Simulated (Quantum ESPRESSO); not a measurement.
## TiNi under changes of volume

One of the cells (13.340 Å³/atom); the others are scaled copies at fixed shape and fractional positions:

```
CELL_PARAMETERS angstrom
2.98807 0.00000 0.00000
0.00000 2.98807 0.00000
0.00000 0.00000 2.98807
ATOMIC_POSITIONS crystal
Ni 0.00000 0.00000 0.00000
Ti 0.50000 0.50000 0.50000
```

The cell comes from a database or a generator and needn't be the stable form of this composition.

- Program: Quantum ESPRESSO 7.5
- Functional: PBE
- Potentials or basis: SSSP 1.3 efficiency PBE
- Cutoff: 748 eV
- Density cutoff: 5987 eV
- k mesh: 9 × 9 × 9
- Occupations: fermi-dirac, width 0.05 eV
- Spin: collinear spin, ferromagnetic start
- Starting moments: [1.0, 1.0] μB

```tsv
volume (Å³/atom)	energy over the lowest point (meV/atom)	pressure (GPa)
12.539	50.86	15.9
12.806	28.08	11.4
13.073	12.47	7.3
13.340	?	?
13.606	0.00	0.3
13.873	1.93	-2.7
14.140	8.61	-5.4
```

Question: What does the run at 13.340 Å³/atom give?

Answer: Energy over the lowest point 3.32 meV/atom; pressure 3.7 GPa.

Worked out: A Birch-Murnaghan fit of order 3 (a polynomial in V^(-2/3)) to the other rows has its minimum at 13.64 Å³/atom with B0 = V·E''(V) = 159 GPa and B' = 4.2. It gives 3.32 meV/atom at 13.340 Å³/atom, against the run's 3.32, and -dE/dV = 3.7 GPa, against 3.7.

Energies are extrapolated to zero smearing.

Time and hardware: 7 timed runs behind this (PBE single point; inputs of 2 atoms) took 71 to 95 s of wall time each (median 83 s), on one thread of Arm Neoverse V2. Launch command: `OMP_NUM_THREADS=1 pw.x -in pw.in > pw.out`. The hosts were shared with other jobs.
